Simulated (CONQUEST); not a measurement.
The system is LiPd.

```
Pd Li
1.0
     2.76730    0.00000    0.00000
     0.00000    4.13060    0.00000
     0.00000    0.00000    4.79310
Pd Li
2 2
Direct
  0.00000 0.50000 0.66667
  0.50000 0.50000 0.16667
  0.00000 0.00000 0.00000
  0.50000 0.00000 0.50000
```

```yaml
Program: CONQUEST 1.3
Task: single point
Functional: PBE
Potentials_or_basis: PseudoDojo NC PBE, DZP, grid cutoff 120 Ha
k_mesh: 10 × 7 × 6
Occupations: fermi-dirac, width 0.05 eV
Spin: no spin polarisation
```

On this cell: pressure 4.3 GPa; largest force under 0.003 eV/Å; band gap on the k mesh none (metal or under the smearing width).

The same run follows on a disturbed copy (atoms moved at random, drawn with an rms of 0.05 Å):

```xyz
4
Lattice="2.7673 0.0000 0.0000 0.0000 4.1306 0.0000 0.0000 0.0000 4.7931" Properties=species:S:1:pos:R:3 pbc="T T T"
Pd    0.0279    2.0246    3.1502
Pd    1.4116    2.0246    0.7537
Li    1.3611    0.0491    2.4055
Li    2.7448    0.0491    0.0090
```

What changes?

The energy (extrapolated to zero smearing) moves by +10.4 meV/atom; pressure 4.1 GPa; largest force 0.451 eV/Å; band gap on the k mesh none (metal or under the smearing width).

Forces on the atoms (eV/Å):
```
Pd  -0.060  0.445  0.048
Pd  -0.060  0.445  0.048
Li   0.060 -0.416 -0.056
Li   0.060 -0.416 -0.056
```

Stress tensor (GPa, compression positive):
```
 5.46 -0.15 -0.48
-0.15  2.48  0.15
-0.48  0.15  4.32
```

The forces don't sum to zero, so they hold noise of the program's grid.

Caveats: the box holds several primitive cells, so bands are folded and the points are those of the box's own zone; the basis of atomic orbitals isn't converged, which shifts pressures, moduli and gaps.

Two timed runs behind this (PBE single point) took 1.7 min of wall time each, on one thread of AMD EPYC 9R45 (Zen 5). Launch command: `Conquest`. The hosts were shared with other jobs.
